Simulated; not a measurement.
Geometry optimisation: input, command and trajectory.

```yaml
crystal:
  lattice:
    - [1.6745968277, 0.9668289293, 5.8688284052]
    - [-1.6745968277, 0.9668289293, 5.8688284052]
    - [0.0, -1.9336578586, 5.8688284052]
  atoms:
    - { symbol: Sr, position: [0.0, 0.0, 0.0] }
    - { symbol: Zr, position: [0.5, 0.5, 0.5] }
    - { symbol: "N", position: [0.766493389, 0.766493389, 0.766493389] }
    - { symbol: "N", position: [0.233506611, 0.233506611, 0.233506611] }
basis:
  ecutwfc: 420
kpoints:
  mp_grid: { grid: [12, 12, 12] }
hamiltonian:
  xc: pbe
scf:
  occupations: { method: gaussian, width: 0.01 }
output:
  forces: true
  stress: true
  eigenvalues: true
relax:
  adjacent_minimum: "off"
  f_tol: 0.01
  max_steps: 30
  cell: { stress_tol: 0.1, fix: [volume] }
```

```bash
dft run input.yaml --threads 1 --pin off --max-ram 2560MiB --backend cpu --events-out ev --progress --plain --runs-dir out
```

These are results of an electronic-structure code, DFT PBE, scalar-relativistic, plane waves, PAW, not measurements.

The volume is held at 0.97 times that of the relaxed cell.

Of 6 frames 5 are shown, positions in Å and forces in eV/Å; the SCF threshold varies from step to step. Steps run on the plane waves of an earlier cell, with a Pulay correction in the pressure. The basis is chosen afresh for the last frame, the zero of the energies, and at times for earlier ones too; energy and pressure step there, also at an unchanged geometry. The mark taken_back stands on steps that the optimiser undid.

```xyz
4
Lattice="1.6746 0.9668 5.8688 -1.6746 0.9668 5.8688 0.0000 -1.9337 5.8688" Properties=species:S:1:pos:R:3:forces:R:3 pbc="T T T" step=1 free_energy_over_end_meV_per_atom=0.27 pressure_GPa=5.13
Sr    0.0000    0.0000    0.0000    0.0000    0.0000    0.0000
Zr    0.0000    0.0000    8.8032    0.0000    0.0000    0.0000
N     0.0000    0.0000   13.4953    0.0000    0.0000   -0.1401
N     0.0000    0.0000    4.1112    0.0000    0.0000    0.1401
4
Lattice="1.6725 0.9656 5.8832 -1.6725 0.9656 5.8832 0.0000 -1.9313 5.8832" Properties=species:S:1:pos:R:3:forces:R:3 pbc="T T T" step=2 free_energy_over_end_meV_per_atom=0.42 pressure_GPa=4.71 taken_back
Sr    0.0000    0.0000    0.0000    0.0000    0.0000    0.0000
Zr    0.0000    0.0000    8.8249    0.0000    0.0000    0.0000
N     0.0000    0.0000   13.5122    0.0000    0.0000    0.1547
N     0.0000    0.0000    4.1375    0.0000    0.0000   -0.1547
4
Lattice="1.6750 0.9671 5.8659 -1.6750 0.9671 5.8659 0.0000 -1.9341 5.8659" Properties=species:S:1:pos:R:3:forces:R:3 pbc="T T T" step=3 free_energy_over_end_meV_per_atom=0.01 pressure_GPa=4.93
Sr    0.0000    0.0000    0.0000    0.0000    0.0000    0.0000
Zr    0.0000    0.0000    8.7989    0.0000    0.0000    0.0000
N     0.0000    0.0000   13.4805    0.0000    0.0000    0.0048
N     0.0000    0.0000    4.1172    0.0000    0.0000   -0.0048
4
Lattice="1.6748 0.9669 5.8677 -1.6748 0.9669 5.8677 0.0000 -1.9338 5.8677" Properties=species:S:1:pos:R:3:forces:R:3 pbc="T T T" step=4 free_energy_over_end_meV_per_atom=0.01 pressure_GPa=4.93
Sr    0.0000    0.0000    0.0000    0.0000    0.0000    0.0000
Zr    0.0000    0.0000    8.8016    0.0000    0.0000    0.0000
N     0.0000    0.0000   13.4848    0.0000    0.0000    0.0020
N     0.0000    0.0000    4.1183    0.0000    0.0000   -0.0020
4
Lattice="1.6743 0.9667 5.8706 -1.6743 0.9667 5.8706 0.0000 -1.9334 5.8706" Properties=species:S:1:pos:R:3:forces:R:3 pbc="T T T" step=6 free_energy_over_end_meV_per_atom=0.00 pressure_GPa=4.93
Sr    0.0000    0.0000    0.0000    0.0000    0.0000    0.0000
Zr    0.0000    0.0000    8.8059    0.0000    0.0000    0.0000
N     0.0000    0.0000   13.4916    0.0000    0.0000    0.0001
N     0.0000    0.0000    4.1202    0.0000    0.0000   -0.0001
```

The run took 35 s on 1 thread of Intel(R) Xeon(R) 6975P-C (Granite Rapids), on a shared host, peak memory 0.56 GiB.